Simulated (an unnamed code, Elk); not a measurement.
# LuSe by two all-electron programs

```
Lu Se
1.0
     0.00000    2.78800    2.78800
     2.78800    0.00000    2.78800
     2.78800    2.78800    0.00000
Lu Se
1 1
Direct
  0.00000 0.00000 0.00000
  0.50000 0.50000 0.50000
```

Atom numbers follow the list: Lu1, Se2.

Conventional cell: a = 5.576 Å, b = 5.576 Å, c = 5.576 Å, α = 90.00°, β = 90.00°, γ = 90.00°. Lu (atom 1) is surrounded by 6 Se at 2.79 Å. Se (atom 2) is surrounded by 6 Lu at 2.79 Å.

The cell is COD entry 1538176, as deposited and not checked against the literature; nothing was relaxed.

No spin–orbit coupling, which matters for the heavy atoms here.

All numbers are computed: DFT, PBE, all-electron LAPW, scalar-relativistic (unnamed code); DFT, PBE, all-electron APW+lo, Dirac cores, scalar-relativistic bands (Elk 11.2.3 with local patches).

For LAPW: a Γ-centred 9×9×9 k mesh, Fermi–Dirac smearing of 0.02 eV, basis error target 1 meV/atom, no spin polarisation. Elk uses a Γ-centred 9×9×9 k mesh, Fermi–Dirac smearing of 0.0272 eV, R·Kmax = 8 on the mean sphere radius, lmax = 10.

Levels are in eV from the Fermi level of each run, named by the unnamed code's filling and matched by band index.

(1) Give the gap or its absence and band levels at some symmetry points as each program finds them.

(2) How closely do the listed levels (all under 8 eV) agree, and where least?

## Answers

(1) Gap: none: with an odd electron count and no spin polarisation the bands can't all be full, a metal in this set-up (spin order or a larger cell could open a gap).
| quantity | unnamed code | Elk | difference |
| --- | --- | --- | --- |
| third level below zero at Γ (0.000, 0.000, 0.000) | -0.257 | -0.256 | +0.001 |
| lowest empty level at Γ (0.000, 0.000, 0.000) | 0.255 | 0.258 | +0.003 |
| third level below zero at X (0.500, 0.000, 0.500) | -4.133 | -4.127 | +0.006 |
| highest filled level at X (0.500, 0.000, 0.500) | -2.427 | -2.426 | +0.001 |
| lowest empty level at X (0.500, 0.000, 0.500) | 1.108 | 1.101 | -0.007 |
| third empty level at X (0.500, 0.000, 0.500) | 3.743 | 3.761 | +0.018 |
| third level below zero at L (0.500, 0.500, 0.500) | -6.141 | -6.131 | +0.010 |
| highest filled level at L (0.500, 0.500, 0.500) | -5.238 | -5.233 | +0.005 |
| lowest empty level at L (0.500, 0.500, 0.500) | 1.561 | 1.569 | +0.008 |
| third empty level at L (0.500, 0.500, 0.500) | 2.679 | 2.695 | +0.016 |

(2) On average within 7 meV; the largest difference is 18 meV, for the third empty level at X (0.500, 0.000, 0.500). Mesh, smearing or basis can differ between the runs, so the differences give a measure of numerical error and don't rank the programs.

Wall time with 2 atoms in the input: unnamed code, 34 s, on one thread (processor not recorded). Time covers all that its run computed. The unnamed code was a development build.
